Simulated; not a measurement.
# SnS (Cmcm): a series of runs

Runs on SnS. Level: PBE. Tasks: single point.

All numbers are computed with an electronic-structure code; they aren't measurements. Logs are shortened: lines on timing, memory, paths and dates and some standing lists are left out, and cuts for length are marked.

**1. The structure**

The structure is orthorhombic, space group Cmcm (No. 63). The conventional cell has a = 4.148 Å, b = 11.480 Å, c = 4.177 Å, α = 90.00°, β = 90.00°, γ = 90.00°. Sn (site symmetry m2m) has 5 S at 2.63 to 2.96 Å as nearest neighbours. S (site symmetry m2m) is surrounded by 5 Sn at 2.63 to 2.96 Å.

Measurements of this composition are mostly on another form, of space group No. 62.

**2. Single point, PBE**

File input.yaml:

```yaml
crystal:
  lattice:
    - [2.074, -5.74, 0.0]
    - [2.074, 5.74, 0.0]
    - [0.0, 0.0, 4.177]
  atoms:
    - { symbol: Sn, position: [0.12, 0.88, 0.75] }
    - { symbol: Sn, position: [0.88, 0.12, 0.25] }
    - { symbol: S, position: [0.349, 0.651, 0.75] }
    - { symbol: S, position: [0.651, 0.349, 0.25] }
hamiltonian:
  xc: pbe
  pseudopotentials: { kind: paw }
kpoints:
  mp_grid: { grid: [7, 7, 7] }
scf:
  occupations: { method: gaussian, width: 0.014 }
output:
  forces: true
  stress: true
  eigenvalues: true
```

Potentials or basis: built-in PAW.

The run is started by

```bash
$ dft run input.yaml --threads 2 --pin off --max-ram 5632MiB --backend cpu --events-out ev --progress --plain --runs-dir out
```

The log of the run:

```text
Warning: RAYON_NUM_THREADS=2 ignored (pool sized by the plan → 2); use --threads N
Engine: dft, x86_64-unknown-linux-gnu
Pseudopotentials: kind: paw
Pseudopotential: Sn, paw, valence charge 14, recommended cutoff 420 eV (normal), Sn.paw
Pseudopotential: S, paw, valence charge 6, recommended cutoff 420 eV (normal), S.paw
Functional definition: PBE
  parameter kappa = 0.804
  parameter beta = 0.06672455060314922
  exchange = pbe_x(kappa = kappa, mu = beta*pi^2/3)
  correlation = pbe_c(beta = beta)
Crystal: 4 atoms, lattice volume = 99.452 Å³
Basis set: ecut = 420 eV, 1941 PW (Γ), exchange–correlation on 90×90×60 points (8 copies of the dense FFT grid, shifted against one another)
Bands: 24, of which v1, the nominal top of the filled ones, is band 20 counted from 1 (19 counted from 0)
Symmetry: 8 space group operations
Space group: Cmcm (ITA 63), of the structure as read, at distance tolerance 4.6e-5 Å
k-points: 64 of 343
Non-local potential: Sn, projectors of the file, l = 0: 2, l = 1: 2, l = 2: 2, l = 3: 2
Non-local potential: S, projectors of the file, l = 0: 2, l = 1: 2, l = 2: 2
PAW form: soft (Blöchl's): semilocal exchange-correlation on the pseudo side does not see the compensation charge
PAW one-centre angular grid: Sn, 590 points (default); XC on 64 Gauss nodes
PAW one-centre angular grid: S, 110 points (default); XC on 64 Gauss nodes
Initial density: superposition of atomic densities (neutral atoms: chi_scale 0, normalization atom), corrected by the library's trained network
Initial wavefunctions: pseudopotential atomic-orbital guess
Functional: x = pbe(κ = 0.804, μ = 0.2195149727645171), c = pbe(β = 0.06672455060314922)
SCF iter   1: F=—  HF=-13854.258005 eV  |F-HF|=—  |Δ(HF+E_count)|=         —  Δρ=1.41e-3  dr2=1.90e-3  ethr=1.77e-3  ⟨swp⟩=7.1  Hψ=7685  notcnv=0
preconditioner: auto → Resta (q_TF=auto, 2.344 Å⁻¹)  ε∞=3.2  [insulator: Δε(μ)=0.853 eV  Ē_g=16.039 eV  σ=0.014 eV  W_gap=1.00  n_scr=26 (ndim 8)  ℏωp=23.5 eV  f_vac=0.000  D(μ)=0.00/eV (n_scr^D=0)  ε∞_Penn≈3.2]
SCF iter   2: F=—  HF=-13854.257027 eV  |F-HF|=—  |Δ(HF+E_count)|=   9.78e-4  Δρ=7.37e-4  dr2=3.85e-4  ethr=4.74e-6  ⟨swp⟩=2.4  Hψ=3618  notcnv=0
SCF iter   3: F=—  HF=-13854.257281 eV  |F-HF|=—  |Δ(HF+E_count)|=   2.54e-4  Δρ=3.13e-4  dr2=6.93e-5  ethr=9.62e-7  ⟨swp⟩=2.0  Hψ=3007  notcnv=0
SCF iter   4: F=—  HF=-13854.257254 eV  |F-HF|=—  |Δ(HF+E_count)|=   2.63e-5  Δρ=8.10e-5  dr2=5.54e-6  ethr=1.73e-7  ⟨swp⟩=2.0  Hψ=2047  notcnv=0
SCF iter   5: F=—  HF=-13854.257257 eV  |F-HF|=—  |Δ(HF+E_count)|=   2.05e-6  Δρ=1.36e-5  dr2=2.60e-7  ethr=1.39e-8  ⟨swp⟩=2.0  Hψ=2816  notcnv=0
SCF iter   6: F=-13854.257257 eV  HF=-13854.257257 eV  |F-HF|=1.80e-8  |Δ(HF+E_count)|=   9.67e-8  Δρ=4.74e-6  dr2=1.95e-8  ethr=2.50e-10  ⟨swp⟩=5.6  Hψ=5999  notcnv=0
SCF 1 converged in 6 iterations: F = -13854.257257 eV  dr2 = 1.95e-8
SCF converged after 6 iterations
Free energy (F): -13854.257257 eV
Harris-Foulkes:  -13854.257257 eV  (|F-HF|=1.80e-8)
Internal energy: -13854.257257 eV  (E = F + TS)
E sigma→0 (E₀):  -13854.257257 eV
Fermi energy:    8.260409 eV
--- Per-component energies (eV) ---
  E_band       = -215.696290
  E_kinetic    = 580.935550
  E_local      = -2169.598314  (includes V_loc(G=0)·N_el)
  E_nonlocal   = -8.594774
  E_hartree    = 1229.206748
  E_xc         = -959.562861
  E_vxc        = -366.434948  (∫ρ·V_xc dr)
  E_paw        = -9467.082025  (= ΣΔE_a)
  E_vpaw       = -710.417075  (= ΣTr[D̂ρ^β])
  E_aug_tail   = 0.000002  (compensation charges beyond the density's cutoff)
  E_ewald      = -3059.561584
  E_smearing   = -0.000000  (= −TS)
  E_closure    = 0.000000  (closes the sum)
  Σ components = -13854.257257   (vs F -13854.257257, Δ=0.00e0)
--- Forces (eV/Å), atoms counted from 1 ---
  atom   1  Sn     0.00000000    -0.42697083     0.00000000
  atom   2  Sn     0.00000000     0.42697083     0.00000000
  atom   3  S      0.00000000     0.03554622     0.00000000
  atom   4  S      0.00000000    -0.03554622     0.00000000
  max |Σ_I F_I| component: 5.55e-17 eV/Å
--- Stress (GPa, compression-positive) ---
       -1.879531       0.000000       0.000000
        0.000000      -0.332065       0.000000
        0.000000       0.000000      -1.875740
  P = ⅓ Tr σ = -1.3624 GPa (-13.624 kbar)
--- Band table (eV; the first three rows and the last of 64) ---
  k-point 0: bands = ["-13.4861", "-13.4840", "-13.4629", "-13.4577", "-13.4574", "-13.4377", "-13.4170", "-13.4118", "-13.4094", "-13.3719", "-5.5648", "-3.8867", "2.0055", "2.2532", "3.4065", "4.3910", "4.8214", "5.6609", "6.1335", "7.2955", "11.6947", "11.7434", "11.9152", "12.2265"]
  k-point 1: bands = ["-13.4844", "-13.4809", "-13.4648", "-13.4600", "-13.4576", "-13.4328", "-13.4157", "-13.4128", "-13.4089", "-13.3754", "-5.4564", "-3.9029", "1.6139", "2.1880", "3.2612", "4.7191", "4.9593", "5.7729", "6.3719", "7.1579", "11.1424", "11.2091", "11.8988", "12.2163"]
  k-point 2: bands = ["-13.4804", "-13.4764", "-13.4688", "-13.4655", "-13.4518", "-13.4217", "-13.4169", "-13.4128", "-13.4082", "-13.3843", "-5.1509", "-4.0044", "1.0331", "1.7367", "3.3971", "5.0520", "5.3420", "6.0323", "6.8919", "6.9666", "10.1183", "10.2608", "10.4170", "11.3246"]
  k-point 63: bands = ["-13.4781", "-13.4736", "-13.4694", "-13.4662", "-13.4453", "-13.4381", "-13.4156", "-13.4088", "-13.3951", "-13.3896", "-4.5972", "-4.3010", "0.1638", "0.6348", "5.6337", "5.6985", "6.0736", "6.1611", "6.7167", "7.2358", "9.1638", "10.0782", "10.2418", "10.6944"]
```

It took 5.6 s on 2 threads of AMD EPYC (Zen 3), shared host; peak memory 0.47 GiB.

Results:

* Free energy: -13854.2573 eV
* Pressure: -1.4 GPa
* Largest force: 0.427 eV/Å
* Band gap on the k mesh: 0.85 eV, indirect (least direct gap 0.98 eV)

Forces on the atoms (eV/Å):
```
Sn   0.000 -0.427  0.000
Sn   0.000  0.427  0.000
S    0.000  0.036  0.000
S    0.000 -0.036  0.000
```

Caveat: odd divisions of the mesh miss points on the zone boundary, where band edges often lie, so the gap on the mesh can be too wide; spin-orbit coupling is left out, which moves the levels of the heavy elements; the cell was measured hot, at 905 K.

**3. Single point, PBE**

Edit input.yaml of step 2 so:

```diff
@@ -16,3 +16,3 @@
 scf:
-  occupations: { method: gaussian, width: 0.014 }
+  occupations: { method: gaussian, width: 0.015 }
 output:
```

Potentials or basis: built-in PAW.

The run is started by

```bash
$ dft run input.yaml --threads 2 --pin off --max-ram 5632MiB --backend cpu --events-out ev --progress --plain --runs-dir out
```

The log of the run:

```text
Warning: RAYON_NUM_THREADS=2 ignored (pool sized by the plan → 2); use --threads N
[... 9 set-up lines as earlier in the session ...]
[... 40 lines left out ...]
  E_ewald      = -3059.561584
  E_smearing   = -0.000000  (= −TS)
  E_closure    = -0.000000  (closes the sum)
  Σ components = -13854.257257   (vs F -13854.257257, Δ=0.00e0)
--- Forces (eV/Å), atoms counted from 1 ---
  atom   1  Sn     0.00000000    -0.42697081     0.00000000
  atom   2  Sn     0.00000000     0.42697081     0.00000000
  atom   3  S      0.00000000     0.03554621     0.00000000
  atom   4  S      0.00000000    -0.03554621     0.00000000
  max |Σ_I F_I| component: 0.00e0 eV/Å
--- Stress (GPa, compression-positive) ---
       -1.879531       0.000000       0.000000
        0.000000      -0.332065       0.000000
        0.000000       0.000000      -1.875740
  P = ⅓ Tr σ = -1.3624 GPa (-13.624 kbar)
--- Band table (eV; the first three rows and the last of 64) ---
  k-point 0: bands = ["-13.4861", "-13.4840", "-13.4629", "-13.4577", "-13.4574", "-13.4377", "-13.4170", "-13.4118", "-13.4094", "-13.3719", "-5.5648", "-3.8867", "2.0055", "2.2532", "3.4065", "4.3910", "4.8214", "5.6609", "6.1335", "7.2955", "11.6947", "11.7434", "11.9152", "12.2265"]
  k-point 1: bands = ["-13.4844", "-13.4809", "-13.4648", "-13.4600", "-13.4576", "-13.4328", "-13.4157", "-13.4128", "-13.4089", "-13.3754", "-5.4564", "-3.9029", "1.6139", "2.1880", "3.2612", "4.7191", "4.9593", "5.7729", "6.3719", "7.1579", "11.1424", "11.2091", "11.8988", "12.2163"]
  k-point 2: bands = ["-13.4804", "-13.4764", "-13.4688", "-13.4655", "-13.4518", "-13.4217", "-13.4169", "-13.4128", "-13.4082", "-13.3843", "-5.1509", "-4.0044", "1.0331", "1.7367", "3.3971", "5.0520", "5.3420", "6.0323", "6.8919", "6.9666", "10.1183", "10.2608", "10.4170", "11.3246"]
  k-point 63: bands = ["-13.4781", "-13.4736", "-13.4694", "-13.4662", "-13.4453", "-13.4381", "-13.4156", "-13.4088", "-13.3951", "-13.3896", "-4.5972", "-4.3010", "0.1638", "0.6348", "5.6337", "5.6985", "6.0736", "6.1611", "6.7167", "7.2358", "9.1638", "10.0782", "10.2418", "10.6944"]
```

It took 5.6 s on 2 threads of AMD EPYC (Zen 3), shared host; peak memory 0.47 GiB.

Results:

```
Free energy            : -13854.2573 eV
Pressure               : -1.4 GPa
Largest force          : 0.427 eV/Å
Band gap on the k mesh : 0.85 eV, indirect (least direct gap 0.98 eV)
```

Forces in eV/Å, atoms in the order of the input:
```
Sn   0.000 -0.427  0.000
Sn   0.000  0.427  0.000
S    0.000  0.036  0.000
S    0.000 -0.036  0.000
```

Levels at points of the mesh, in eV from the valence-band top:
```csv
k point,band 18,band 19,band 20,band 21,band 22,band 23
"(0.00, 0.00, 0.00)",-2.17,-1.70,-0.54,3.86,3.91,4.08
```

Caveat: odd divisions of the mesh miss points on the zone boundary, where band edges often lie, so the gap on the mesh can be too wide; spin-orbit coupling is left out, which moves the levels of the heavy elements; the cell was measured hot, at 905 K. A k mesh can miss the band edges.
